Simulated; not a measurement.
**Electric field gradients in MgCl₂**

```yaml
crystal:
  lattice:
    - [3.64100, 0.00000, 0.00000]
    - [-1.82050, 3.15320, 0.00000]
    - [0.00000, 0.00000, 5.92700]
  atoms:
    - { symbol: Mg, position: [0.00000, 0.00000, 0.00000] }
    - { symbol: Cl, position: [0.33333, 0.66667, 0.23000] }
    - { symbol: Cl, position: [0.66667, 0.33333, 0.77000] }
```

Atom numbers follow the list: Mg1, Cl2, Cl3.

Conventional cell: a = 3.641 Å, b = 3.641 Å, c = 5.927 Å, α = 90.00°, β = 90.00°, γ = 120.00°. Mg (atom 1) has 6 Cl at 2.51 Å as nearest neighbours. Cl (atom 2) has 3 Mg at 2.51 Å as nearest neighbours.

The cell is COD entry 8103685, as deposited and not checked against the literature; nothing was relaxed.

Methods: DFT, PBE, all-electron PAW with datasets made for the crystal, scalar-relativistic; DFT, PBE, PAW with the program's default frozen-core files, scalar-relativistic.

For the crystal-made all-electron datasets (AE datasets): a Γ-centred 8×8×4 k mesh, Fermi–Dirac smearing of 0.03 eV, cutoff 200 eV (chosen by the program for this cell), no spin polarisation. PAW takes a cutoff of 420 eV at this cell. The runs share mesh, smearing and spin set-up.

Vzz is the principal value of largest size of the traceless field-gradient tensor, in 10²¹ V/m², and η = (Vxx − Vyy)/Vzz with |Vzz| ≥ |Vyy| ≥ |Vxx|.

| site | site symmetry | Vzz (η), AE datasets | Vzz (η), PAW |
| --- | --- | --- | --- |
| Mg1 | -3m. | 0.33 (η = 0.00) | 0.33 (η = 0.00) |
| Cl2 | 3m. | -2.47 (η = 0.00) | -2.49 (η = 0.00) |

The Cartesian tensor at Cl2 from AE datasets, in 10²¹ V/m²:

```
 1.24  0.00  0.00
 0.00  1.24  0.00
 0.00  0.00 -2.47
```

(1) Taking Q(Cl-35) = -0.0817 b, what quadrupole coupling constant follows at Cl2 from AE datasets?

## Answers

(1) Cq = eQVzz/h = 24.180 MHz × -0.0817 × (-2.47) = 4.88 MHz.

Time and hardware: of two timed runs behind this (inputs of 3 atoms), the shorter took 8.8 s of wall time and the longer 13 s, on one thread (processor not recorded). The program was a development build.
